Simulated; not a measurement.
# Gd2O3 (P-3m1): a series of runs

One crystal, Gd2O3, is run at these levels: PBE, PBEsol; tasks: band structure, phonons.

All numbers are computed with an electronic-structure code; they aren't measurements. Logs are shortened: lines on timing, memory, paths and dates and some standing lists are left out, and cuts for length are marked.

## 1. The crystal as given

It takes space group P-3m1 (No. 164, trigonal). The conventional cell has a = 3.729 Å, b = 3.729 Å, c = 5.894 Å, α = 90.00°, β = 90.00°, γ = 120.00°. Gd (site symmetry 3m) has 4 O at 2.24 to 2.34 Å as nearest neighbours. O (site symmetry 3m) has 4 Gd at 2.24 to 2.34 Å as nearest neighbours. O (site symmetry -3m) has 6 Gd at 2.60 Å as nearest neighbours.

The cell comes from a database or a generator and needn't be the stable form of this composition.

## 2. Band structure, PBE, collinear spin, ferromagnetic start

input.yaml reads:

```yaml
crystal:
  lattice:
    - [3.7285259174, 0.0, 0.0]
    - [-1.8642629587, 3.2289981632, 0.0]
    - [0.0, 0.0, 5.89412876]
  atoms:
    - { symbol: Gd, position: [0.3333333333, 0.6666666667, 0.24787675], spin: 7.0 }
    - { symbol: Gd, position: [0.6666666667, 0.3333333333, 0.75212325], spin: 7.0 }
    - { symbol: O, position: [0.3333333333, 0.6666666667, 0.64568913] }
    - { symbol: O, position: [0.6666666667, 0.3333333333, 0.35431087] }
    - { symbol: O, position: [0.0, 0.0, 0.0] }
hamiltonian:
  xc: pbe
  pseudopotentials: { kind: paw }
magnetization:
  spin_polarized: true
kpoints:
  mp_grid: { grid: [8, 8, 5] }
  band_path:
    path:
      - [[0.0, 0.0, 0.0], [0.5, 0.0, 0.0], [0.3333333333, 0.3333333333, 0.0], [0.0, 0.0, 0.0], [0.0, 0.0, 0.5], [0.5, 0.0, 0.5], [0.3333333333, 0.3333333333, 0.5], [0.0, 0.0, 0.5]]
      - [[0.5, 0.0, 0.5], [0.5, 0.0, 0.0]]
      - [[0.3333333333, 0.3333333333, 0.0], [0.3333333333, 0.3333333333, 0.5]]
    npoints: 14
scf:
  occupations: { method: fermi_dirac, width: 0.05 }
  n_extra_bands: 12
output:
  forces: true
  stress: true
  eigenvalues: true
  fatbands: false
```

Potentials or basis: built-in PAW.

Command:

```bash
dft run input.yaml --threads 2 --pin off --max-ram 5632MiB --backend cpu --events-out ev --progress --plain --runs-dir out
```

Output:

```text
Warning: the band count 39 (scf.n_extra_bands) hosts the net moment |M| = 14.0000 μB (N_el = 54) but caps the reachable moment at 2·n_bands − N_el = 24.0000 μB, below the 41 bands that the automatic rule leaves for it — a moment growing past the seed, or the majority channel's smearing tail, pins there with fewer empty majority states than that count leaves; raise or omit scf.n_extra_bands unless the cap is intended
Warning: RAYON_NUM_THREADS=2 ignored (pool sized by the plan → 2); use --threads N
scf.n_extra_bands = 12 over 27 filled bands (N_el = 54.0): the run solves 39 bands
Engine: dft, x86_64-unknown-linux-gnu
Pseudopotentials: kind: paw
Pseudopotential: Gd, paw, valence charge 18, recommended cutoff 420 eV (normal), Gd.paw
Pseudopotential: O, paw, valence charge 6, recommended cutoff 420 eV (normal), O.paw
Functional definition: PBE
  parameter kappa = 0.804
  parameter beta = 0.06672455060314922
  exchange = pbe_x(kappa = kappa, mu = beta*pi^2/3)
  correlation = pbe_c(beta = beta)
Crystal: 5 atoms, lattice volume = 70.962 Å³
Basis set: ecut = 420 eV, 1387 PW (Γ), exchange–correlation on 50×50×80 points (8 copies of the dense FFT grid, shifted against one another)
Bands: 39, of which v1, the nominal top of the filled ones, is band 27 counted from 1 (26 counted from 0)
Symmetry: 12 space group operations
Space group: P-3m1 (ITA 164), of the structure as read, at distance tolerance 4.1e-5 Å
Magnetic group: BNS 164.85 (UNI 1315), of the structure as read, at distance tolerance 4.1e-5 Å
k-points: 40 of 320
Non-local potential: Gd, projectors of the file, l = 0: 3, l = 1: 2, l = 2: 2, l = 3: 3
Non-local potential: O, projectors of the file, l = 0: 2, l = 1: 2, l = 2: 1
PAW form: soft (Blöchl's): semilocal exchange-correlation on the pseudo side does not see the compensation charge
PAW one-centre angular grid: Gd, 590 points (default); XC on 64 Gauss nodes
PAW one-centre angular grid: O, 110 points (default); XC on 64 Gauss nodes
Initial density: superposition of atomic densities (chi_scale 0.1, normalization cell, long waves kept (reshape's long-wave potential 0.03 eV rms))
Starting moments: Σ|m| = 14 μB on 2 of 5 sites
Initial wavefunctions: pseudopotential atomic-orbital guess
Functional: x = pbe(κ = 0.804, μ = 0.2195149727645171), c = pbe(β = 0.06672455060314922)
SCF iter   1: F=—  HF=-20376.777262 eV  |F-HF|=—  |Δ(HF+E_count)|=         —  Δρ=5.16e-2 (↑5.16e-2 ↓4.36e-2)  dr2=4.12e0  dr2_m=4.63e-1  M=14.000 μB ∫|m|=14.000 μB  β_m=0.30  ethr=3.10e-3  ⟨swp⟩=5.8  Hψ=10314  notcnv=0
Mixer restart at iter 1: flushing history
preconditioner: auto → Resta (q_TF=auto, 2.607 Å⁻¹)  ε∞=8.2  [insulator: Δε(μ)=1.080 eV  Ē_g=11.642 eV  σ=0.050 eV  W_gap=1.00  n_scr=22 (ndim 8)  ℏωp=31.2 eV  f_vac=0.000  D(μ)=0.00/eV (n_scr^D=0)  ε∞_Penn≈8.2]
spin=Collinear: Resta preconditioning applied to the charge; magnetization (m = ρ↑ − ρ↓) channel mixes plain (no charge-response kernel on spin).
SCF iter   2: F=—  HF=-20376.047119 eV  |F-HF|=—  |Δ(HF+E_count)|=   7.30e-1  Δρ=2.90e-2 (↑2.90e-2 ↓2.78e-2)  dr2=9.73e-1  dr2_m=2.81e-1  M=14.000 μB ∫|m|=14.000 μB  β_m=0.44  ethr=3.10e-3  ⟨swp⟩=3.9  Hψ=7328  notcnv=0  defer=81
SCF iter   3: F=—  HF=-20376.142289 eV  |F-HF|=—  |Δ(HF+E_count)|=   9.52e-2  Δρ=1.66e-2 (↑1.40e-2 ↓1.66e-2)  dr2=2.97e-1  dr2_m=8.18e-2  M=14.000 μB ∫|m|=14.000 μB  β_m=0.64  ethr=1.80e-3  ⟨swp⟩=2.4  Hψ=4440  notcnv=0  defer=81
SCF iter   4: F=—  HF=-20376.374339 eV  |F-HF|=—  |Δ(HF+E_count)|=   2.32e-1  Δρ=4.62e-3 (↑4.62e-3 ↓3.97e-3)  dr2=4.21e-2  dr2_m=1.09e-3  M=14.000 μB ∫|m|=14.000 μB  β_m=0.77  ethr=5.50e-4  ⟨swp⟩=2.7  Hψ=6809  notcnv=0  defer=81
SCF iter   5: F=—  HF=-20376.389127 eV  |F-HF|=—  |Δ(HF+E_count)|=   1.48e-2  Δρ=3.70e-3 (↑2.83e-3 ↓3.70e-3)  dr2=2.85e-2  dr2_m=3.74e-4  M=14.000 μB ∫|m|=14.001 μB  β_m=0.70  ethr=7.79e-5  ⟨swp⟩=2.1  Hψ=5756  notcnv=0  defer=91
SCF iter   6: F=—  HF=-20376.387191 eV  |F-HF|=—  |Δ(HF+E_count)|=   1.94e-3  Δρ=9.55e-4 (↑6.64e-4 ↓9.55e-4)  dr2=2.05e-3  dr2_m=1.49e-4  M=14.000 μB ∫|m|=14.002 μB  β_m=0.84  ethr=5.27e-5  ⟨swp⟩=2.1  Hψ=5698  notcnv=0  defer=188
SCF iter   7: F=—  HF=-20376.388278 eV  |F-HF|=—  |Δ(HF+E_count)|=   1.09e-3  Δρ=3.97e-4 (↑3.93e-4 ↓3.97e-4)  dr2=3.44e-4  dr2_m=2.78e-5  M=14.000 μB ∫|m|=14.003 μB  β_m=0.84  ethr=3.79e-6  ⟨swp⟩=2.0  Hψ=5213  notcnv=0  defer=193
SCF iter   8: F=—  HF=-20376.388528 eV  |F-HF|=—  |Δ(HF+E_count)|=   2.50e-4  Δρ=2.56e-4 (↑1.10e-4 ↓2.56e-4)  dr2=1.01e-4  dr2_m=6.95e-6  M=14.000 μB ∫|m|=14.003 μB  β_m=0.92  ethr=6.37e-7  ⟨swp⟩=2.0  Hψ=5848  notcnv=0  defer=195
SCF iter   9: F=—  HF=-20376.388567 eV  |F-HF|=—  |Δ(HF+E_count)|=   3.94e-5  Δρ=7.97e-5 (↑7.97e-5 ↓6.48e-5)  dr2=1.65e-5  dr2_m=5.91e-7  M=14.000 μB ∫|m|=14.003 μB  β_m=0.96  ethr=1.87e-7  ⟨swp⟩=2.0  Hψ=5139  notcnv=0  defer=197
SCF iter  10: F=—  HF=-20376.388467 eV  |F-HF|=—  |Δ(HF+E_count)|=   9.99e-5  Δρ=3.71e-5 (↑2.12e-5 ↓3.71e-5)  dr2=2.80e-6  dr2_m=6.78e-8  M=14.000 μB ∫|m|=14.003 μB  β_m=0.92  ethr=3.06e-8  ⟨swp⟩=2.0  Hψ=5116  notcnv=0  defer=198
SCF iter  11: F=—  HF=-20376.388467 eV  |F-HF|=—  |Δ(HF+E_count)|=   2.99e-7  Δρ=1.43e-5 (↑1.43e-5 ↓1.01e-5)  dr2=3.42e-7  dr2_m=1.21e-8  M=14.000 μB ∫|m|=14.003 μB  β_m=0.89  ethr=5.18e-9  ⟨swp⟩=2.0  Hψ=5275  notcnv=0  defer=198
SCF iter  12: F=-20376.388467 eV  HF=-20376.388467 eV  |F-HF|=2.68e-9  |Δ(HF+E_count)|=   9.25e-8  Δρ=5.74e-6 (↑2.78e-6 ↓5.74e-6)  dr2=5.43e-8  dr2_m=4.03e-9  M=14.000 μB ∫|m|=14.003 μB  ethr=1.85e-10  ⟨swp⟩=10.2  Hψ=14340  notcnv=0
SCF 1 converged in 12 iterations: F = -20376.388467 eV  dr2 = 5.43e-8
NSCF: frozen V_eff on 129 k-points
SCF converged after 12 iterations
Magnetization: 14.0000 μB (34.0000 up, 20.0000 down)
Absolute magnetization: 14.0032 μB (∫|ρ↑−ρ↓|, with the PAW one-centre terms)
Spin contamination: 0.0137 ħ² per cell (⟨S²⟩ above its minimum at these occupations)
Per-site moments (μB) at R_I (Å): [(6.770264551046825, 0.9249128934776581), (6.770264551046825, 0.9249128934776581), (0.011360359032277112, 0.9249128934776581), (0.011360359032277017, 0.9249128934776581), (0.01239408086699478, 1.0731772845379457)]
Free energy (F): -20376.388467 eV
Harris-Foulkes:  -20376.388467 eV  (|F-HF|=2.68e-9)
Internal energy: -20376.388467 eV  (E = F + TS)
E sigma→0 (E₀):  -20376.388467 eV
Fermi energy:    13.458933 eV
--- Per-component energies (eV) ---
  E_band       = 99.596413
  E_kinetic    = 1337.820470
  E_local      = -4543.436048  (includes V_loc(G=0)·N_el)
  E_nonlocal   = 720.569822
  E_hartree    = 1846.915347
  E_xc         = -693.343076
  E_vxc        = -795.435103  (∫ρ·V_xc dr)
  E_paw        = -13372.278491  (= ΣΔE_a)
  E_vpaw       = -313.761112  (= ΣTr[D̂ρ^β])
  E_aug_tail   = 0.007293  (compensation charges beyond the density's cutoff)
  E_ewald      = -5672.643784
  E_smearing   = -0.000000  (= −TS)
  E_closure    = -0.000000  (closes the sum)
  Σ components = -20376.388467   (vs F -20376.388467, Δ=0.00e0)
--- Forces (eV/Å), atoms counted from 1 ---
  atom   1  Gd    -0.00000000    -0.00000000    -0.00976071
  atom   2  Gd     0.00000000     0.00000000     0.00976071
  atom   3  O     -0.00000000    -0.00000000     0.00815105
  atom   4  O      0.00000000     0.00000000    -0.00815105
  atom   5  O      0.00000000    -0.00000000     0.00000000
  max |Σ_I F_I| component: 3.70e-17 eV/Å
--- Stress (GPa, compression-positive) ---
        2.319357      -0.000000      -0.000000
       -0.000000       2.319357       0.000000
       -0.000000       0.000000       2.564962
  P = ⅓ Tr σ = 2.4012 GPa (24.012 kbar)
--- Band table (eV; the first three rows and the last of 80) ---
  k-point 0 ↑: bands = ["-30.5375", "-30.4698", "-8.9689", "-7.8518", "-7.8518", "-7.7390", "-7.7390", "-7.7325", "-4.5588", "-4.2647", "-2.9135", "8.8356", "8.8356", "8.8371", "8.8965", "8.8965", "9.0528", "9.7112", "9.7112", "9.8109", "10.0355", "10.0355", "10.0404", "10.1430", "10.1481", "10.2285", "10.2285", "10.2952", "10.2952", "10.3230", "10.6954", "11.7458", "11.7458", "12.0493", "16.0975", "16.6385", "16.6385", "17.1627", "18.8200"]
  k-point 1 ↑: bands = ["-30.5311", "-30.4763", "-8.8924", "-7.8758", "-7.8419", "-7.8419", "-7.7490", "-7.7490", "-4.4437", "-4.2058", "-3.0092", "8.6126", "8.6672", "8.6672", "9.0535", "9.0535", "9.2492", "9.7073", "9.7073", "9.7818", "10.0290", "10.0485", "10.0485", "10.1435", "10.1476", "10.1666", "10.1666", "10.2596", "10.3684", "10.3684", "10.8122", "11.7449", "11.7449", "11.7966", "16.5441", "16.8120", "16.8120", "17.2685", "18.8539"]
  k-point 2 ↑: bands = ["-30.5145", "-30.4930", "-8.7062", "-8.1604", "-7.8180", "-7.8180", "-7.7732", "-7.7732", "-4.3506", "-3.9571", "-3.2341", "8.4128", "8.5438", "8.5438", "9.1593", "9.1593", "9.4720", "9.6681", "9.7010", "9.7010", "10.0092", "10.0787", "10.0787", "10.1144", "10.1144", "10.1447", "10.1464", "10.1992", "10.4221", "10.4221", "10.9538", "11.4501", "11.7544", "11.7544", "17.1608", "17.1669", "17.1669", "17.7645", "18.4350"]
  k-point 39 ↓: bands = ["-27.4231", "-27.4190", "-7.6173", "-7.5152", "-6.3595", "-6.0154", "-5.7603", "-5.7153", "-3.1716", "-2.4285", "-2.2884", "8.5668", "9.0408", "9.5545", "10.0747", "10.1947", "10.6838", "10.8628", "11.1686", "11.2443", "15.1145", "15.1531", "15.1874", "15.2291", "15.2863", "15.3036", "15.3109", "15.3354", "15.3395", "15.3873", "15.4602", "15.4754", "15.6353", "15.6689", "17.2446", "18.1405", "18.9928", "19.1323", "19.3794"]
```

Run time: 24 s. Hardware: 2 threads of Intel Xeon at 2.70GHz, shared host; peak memory 0.58 GiB.

Results:

| Property | Result |
| --- | --- |
| Free energy | -20376.3885 eV |
| Pressure | 2.4 GPa |
| Largest force | 0.010 eV/Å |
| Band gap on the k mesh | 2.96 eV, direct |
| Band gap along the path | 2.96 eV, direct |
| Net moment | 14.00 μB per cell |
| Absolute moment | 14.00 μB per cell |
| Site moments | Gd +6.77; O +0.01 μB |

Forces in eV/Å, atoms in the order of the input:
```
Gd   0.000  0.000 -0.010
Gd   0.000  0.000  0.010
O    0.000  0.000  0.008
O    0.000  0.000 -0.008
O    0.000  0.000  0.000
```

Levels at the corners of the path, in eV from the valence-band top:
Spin up:
```
point  band 31  band 32  band 33  band 34  band 35  band 36  band 37  band 38
    Γ    -1.35    -0.30    -0.30     0.00     4.05     4.59     4.59     5.11
    M    -0.90    -0.72    -0.71    -0.28     3.99     5.53     5.86     5.89
    K    -1.35    -0.66    -0.66    -0.66     3.74     5.43     5.43     6.23
    Γ    -1.35    -0.30    -0.30     0.00     4.05     4.59     4.59     5.11
    A    -1.07    -0.65    -0.29    -0.29     5.19     5.20     5.20     5.92
    L    -1.13    -0.69    -0.62    -0.43     5.09     5.11     6.54     6.62
    H    -0.99    -0.66    -0.66    -0.66     4.56     5.00     6.37     6.37
    A    -1.07    -0.65    -0.29    -0.29     5.19     5.20     5.20     5.92
    L    -1.13    -0.69    -0.62    -0.43     5.09     5.11     6.54     6.62
    M    -0.90    -0.72    -0.71    -0.28     3.99     5.53     5.86     5.89
    K    -1.35    -0.66    -0.66    -0.66     3.74     5.43     5.43     6.23
    H    -0.99    -0.66    -0.66    -0.66     4.56     5.00     6.37     6.37
```
Spin down:
| point | band 16 | band 17 | band 18 | band 19 | band 20 | band 21 | band 22 | band 23 | band 24 | band 25 |
| --- | --- | --- | --- | --- | --- | --- | --- | --- | --- | --- |
| Γ | -2.84 | -2.45 | -0.88 | -0.88 | -0.46 | 2.96 | 3.15 | 3.15 | 3.30 | 3.30 |
| M | -1.63 | -1.29 | -1.26 | -1.17 | -0.80 | 3.00 | 3.06 | 3.15 | 3.21 | 3.24 |
| K | -2.16 | -1.45 | -1.30 | -1.30 | -0.77 | 3.04 | 3.07 | 3.15 | 3.15 | 3.25 |
| Γ | -2.84 | -2.45 | -0.88 | -0.88 | -0.46 | 2.96 | 3.15 | 3.15 | 3.30 | 3.30 |
| A | -2.39 | -1.57 | -1.41 | -0.87 | -0.87 | 3.00 | 3.16 | 3.16 | 3.23 | 3.27 |
| L | -1.79 | -1.65 | -1.23 | -1.05 | -0.61 | 3.04 | 3.08 | 3.13 | 3.20 | 3.24 |
| H | -1.85 | -1.47 | -0.98 | -0.98 | -0.80 | 3.06 | 3.13 | 3.13 | 3.18 | 3.25 |
| A | -2.39 | -1.57 | -1.41 | -0.87 | -0.87 | 3.00 | 3.16 | 3.16 | 3.23 | 3.27 |
| L | -1.79 | -1.65 | -1.23 | -1.05 | -0.61 | 3.04 | 3.08 | 3.13 | 3.20 | 3.24 |
| M | -1.63 | -1.29 | -1.26 | -1.17 | -0.80 | 3.00 | 3.06 | 3.15 | 3.21 | 3.24 |
| K | -2.16 | -1.45 | -1.30 | -1.30 | -0.77 | 3.04 | 3.07 | 3.15 | 3.15 | 3.25 |
| H | -1.85 | -1.47 | -0.98 | -0.98 | -0.80 | 3.06 | 3.13 | 3.13 | 3.18 | 3.25 |

Caveat: the pressure holds a Pulay correction of +0.5 GPa for the finite cutoff; spin-orbit coupling is left out, which moves the levels of the heavy elements; without U or exact exchange the f levels are misplaced, which can shift volumes.

## 3. Band structure, PBEsol, collinear spin, ferromagnetic start

input.yaml, as its differences from that of step 2:

```diff
@@ -12,3 +12,3 @@
 hamiltonian:
-  xc: pbe
+  xc: pbesol
   pseudopotentials: { kind: paw }
@@ -32 +32,5 @@
   fatbands: false
+  write_density: true
+  write_potential: true
+  elf: true
+  volumetric_format: npy
```

Potentials or basis: built-in PAW.

Command:

```bash
dft run input.yaml --threads 2 --pin off --max-ram 5632MiB --backend cpu --events-out ev --progress --plain --runs-dir out
```

It took 25 s on 2 threads of Intel Xeon at 2.70GHz, shared host; peak memory 0.58 GiB.

It converged, with:

```yaml
Free_energy: -20148.3455 eV
Pressure: -3.6 GPa
Largest_force: 0.130 eV/Å
Band_gap_on_the_k_mesh: 2.93 eV, direct
Band_gap_along_the_path: 2.93 eV, direct
Net_moment: 14.00 μB per cell
Absolute_moment: 14.00 μB per cell
Site_moments: Gd +6.77; O +0.01 μB
```

Forces on the atoms (eV/Å):
```
Gd   0.000  0.000  0.130
Gd   0.000  0.000 -0.130
O    0.000  0.000  0.003
O    0.000  0.000 -0.003
O    0.000  0.000  0.000
```

Stress tensor (GPa, compression positive):
```
-3.75  0.00  0.00
 0.00 -3.75  0.00
 0.00  0.00 -3.23
```

Levels at the corners of the path, in eV from the valence-band top:
Spin up:
```csv
point,band 30,band 31,band 32,band 33,band 34,band 35,band 36,band 37,band 38,band 39
Γ,-1.70,-1.34,-0.31,-0.31,0.00,3.90,4.51,4.51,4.97,6.73
M,-1.38,-0.90,-0.71,-0.71,-0.28,3.89,5.47,5.74,5.83,6.39
K,-1.34,-1.34,-0.66,-0.66,-0.66,3.63,5.35,5.35,6.17,6.23
Γ,-1.70,-1.34,-0.31,-0.31,0.00,3.90,4.51,4.51,4.97,6.73
A,-1.60,-1.08,-0.66,-0.29,-0.29,5.09,5.13,5.13,5.76,6.24
L,-1.36,-1.12,-0.69,-0.62,-0.43,5.01,5.02,6.46,6.58,6.73
H,-0.99,-0.99,-0.66,-0.66,-0.66,4.46,4.91,6.32,6.32,6.35
A,-1.60,-1.08,-0.66,-0.29,-0.29,5.09,5.13,5.13,5.76,6.24
L,-1.36,-1.12,-0.69,-0.62,-0.43,5.01,5.02,6.46,6.58,6.73
M,-1.38,-0.90,-0.71,-0.71,-0.28,3.89,5.47,5.74,5.83,6.39
K,-1.34,-1.34,-0.66,-0.66,-0.66,3.63,5.35,5.35,6.17,6.23
H,-0.99,-0.99,-0.66,-0.66,-0.66,4.46,4.91,6.32,6.32,6.35
```
Spin down:
```csv
point,band 18,band 19,band 20,band 21,band 22,band 23
Γ,-0.90,-0.90,-0.48,2.93,3.13,3.13
M,-1.27,-1.18,-0.82,2.97,3.04,3.14
K,-1.32,-1.32,-0.77,3.01,3.06,3.14
Γ,-0.90,-0.90,-0.48,2.93,3.13,3.13
A,-1.45,-0.89,-0.89,2.98,3.15,3.15
L,-1.25,-1.06,-0.62,3.02,3.06,3.11
H,-1.00,-1.00,-0.80,3.03,3.12,3.12
A,-1.45,-0.89,-0.89,2.98,3.15,3.15
L,-1.25,-1.06,-0.62,3.02,3.06,3.11
M,-1.27,-1.18,-0.82,2.97,3.04,3.14
K,-1.32,-1.32,-0.77,3.01,3.06,3.14
H,-1.00,-1.00,-0.80,3.03,3.12,3.12
```

Caveat: the pressure holds a Pulay correction of +0.6 GPa for the finite cutoff; spin-orbit coupling is left out, which moves the levels of the heavy elements; without U or exact exchange the f levels are misplaced, which can shift volumes; the PAW data sets come from PBE, with cores solved anew for the run's functional, which leaves a small shift of forces and pressure.

(Continued in part 2 of 2.)
